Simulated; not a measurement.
# MgCd₂, space group P-62m: a conversion between chain and input file

With the DFT code, driven from Python.

Run as a notebook:

**Cell 1**
```python
import dft as az

lattice = az.Lattice.of(
    (5.41317, 0.0, 0.0),
    (-2.70658, 4.68794, 0.0),
    (0.0, 0.0, 5.00791),
)
sites = [
    ("Mg", (1 / 3, 2 / 3, 0.5)),
    ("Mg", (2 / 3, 1 / 3, 0.5)),
    ("Cd", (0.66851, 0.66851, 0.0)),
    ("Cd", (0.0, 0.0, 0.5)),
    ("Cd", (0.0, 0.33149, 0.0)),
    ("Cd", (0.33149, 0.0, 0.0)),
]
mgcd2 = az.Crystal(lattice=lattice)
for symbol, position in sites:
    mgcd2 = mgcd2.atom(symbol, position)
```

**Cell 2**
```python
mgcd2.resolved().tree()["lattice"]
```
Output:
```text
((5.41317, 0.0, 0.0), (-2.70658, 4.68794, 0.0), (0.0, 0.0, 5.00791))
```

**Cell 3**
```python
calc = (
    mgcd2.calculation()
    .occupations("Fermi-Dirac", width=0.15)
    .functional("pbe")
    .kpoints(6, 6, 5)  # symmetry reduces this mesh to its irreducible points
    .relax(force_tolerance=0.01)  # relax until the tolerances are met
)
text = calc.to_yaml()
print(text)
print("sections:", sorted(calc.input().to_dict()))
```
Output:
```text
crystal:
  lattice:
    - [5.41317, 0.0, 0.0]
    - [-2.70658, 4.68794, 0.0]
    - [0.0, 0.0, 5.00791]
  atoms:
    - { symbol: Mg, position: [0.3333333333333333, 0.6666666666666666, 0.5] }
    - { symbol: Mg, position: [0.6666666666666666, 0.3333333333333333, 0.5] }
    - { symbol: Cd, position: [0.66851, 0.66851, 0.0] }
    - { symbol: Cd, position: [0.0, 0.0, 0.5] }
    - { symbol: Cd, position: [0.0, 0.33149, 0.0] }
    - { symbol: Cd, position: [0.33149, 0.0, 0.0] }
kpoints:
  mp_grid:
    grid: [6, 6, 5]
hamiltonian:
  xc: pbe
scf:
  occupations:
    method: fermi_dirac
    width: 0.15
relax:
  f_tol: 0.01

sections: ['crystal', 'hamiltonian', 'kpoints', 'relax', 'scf']
```

The input is only written out: it wasn't run, and its settings aren't tested. The structure comes from a database and needn't be a stable phase.

(A comment or docstring line of the script was reworded after the run, the code is as it ran.)

The run behind this (6 atoms in its input) took 0.6 s on one thread of Intel Xeon Platinum 8175M (Skylake/Cascade Lake). The host was shared, so the time is rough. The program was a development build.
